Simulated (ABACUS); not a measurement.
**CaNi2: single point with PBE**

Crystal: CaNi2.

```xyz
6
Lattice="0.0000 3.5627 3.5627 3.5627 0.0000 3.5627 3.5627 3.5627 0.0000" Properties=species:S:1:pos:R:3 pbc="T T T"
Ni    2.6845    2.6665    0.8860
Ni    2.6983    0.9165    2.7119
Ni    0.8958    2.6839    2.6295
Ni    0.8994    0.8985    0.8561
Ca    5.3416    5.3530    5.3732
Ca    3.5679    3.5688    3.5832
```

The cell is a database's computed one.

The cell isn't the ideal one: atoms moved at random, drawn with an rms of 0.05 Å.

```yaml
Program: ABACUS 3.10.1
Task: single point
Functional: PBE
Potentials_or_basis: PseudoDojo NC SR 0.4.1 PBE standard
Cutoff: 1333 eV
Density_cutoff: 5333 eV
Basis: plane waves
k_mesh: 7 × 7 × 7
Occupations: fermi-dirac, width 0.05 eV
Spin: collinear spin, ferromagnetic start
Starting_moments: "[1.0, 1.0, 1.0, 1.0, 0.0, 0.0] μB"
Radial_cutoff_of_the_potentials_pseudo_rcut: 10 bohr
SCF_threshold_on_the_density: 1e-08
Max_SCF_steps: 100
Eigensolver: dav
Mixing: broyden
Mixing_share: 0.4
Symmetry_key: 1
```

The pressure is 3.1 GPa and the largest force is 0.343 eV/Å. The band gap on the k mesh is none (metal or under the smearing width), the net moment is 0.00 μB per cell and the absolute moment is 0.00 μB per cell.

Forces on the atoms (eV/Å):
```
Ni   0.040  0.084  0.024
Ni  -0.202 -0.076 -0.266
Ni   0.048 -0.098  0.247
Ni   0.039 -0.049  0.284
Ca   0.072  0.056 -0.181
Ca   0.002  0.082 -0.108
```

Stress tensor (GPa, compression positive):
```
 3.17 -0.02  0.06
-0.02  3.07  0.02
 0.06  0.02  3.18
```

Levels at points of the mesh, in eV from the Fermi level:
Spin up:
| k point | band 42 | band 43 | band 44 | band 45 | band 46 | band 47 | band 48 | band 49 | band 50 | band 51 |
| --- | --- | --- | --- | --- | --- | --- | --- | --- | --- | --- |
| (0.00, 0.00, 0.00) | -0.70 | 0.11 | 0.13 | 0.14 | 0.49 | 0.51 | 0.60 | 0.62 | 0.62 | 0.88 |
Spin down:
| k point | band 42 | band 43 | band 44 | band 45 | band 46 | band 47 | band 48 | band 49 | band 50 | band 51 |
| --- | --- | --- | --- | --- | --- | --- | --- | --- | --- | --- |
| (0.00, 0.00, 0.00) | -0.70 | 0.12 | 0.13 | 0.14 | 0.49 | 0.51 | 0.60 | 0.62 | 0.62 | 0.88 |

Wall time 27 min on 4 MPI ranks on Intel(R) Xeon(R) Platinum 8488C (Sapphire Rapids), with other jobs on the host, peak memory 4.2 GiB a rank.
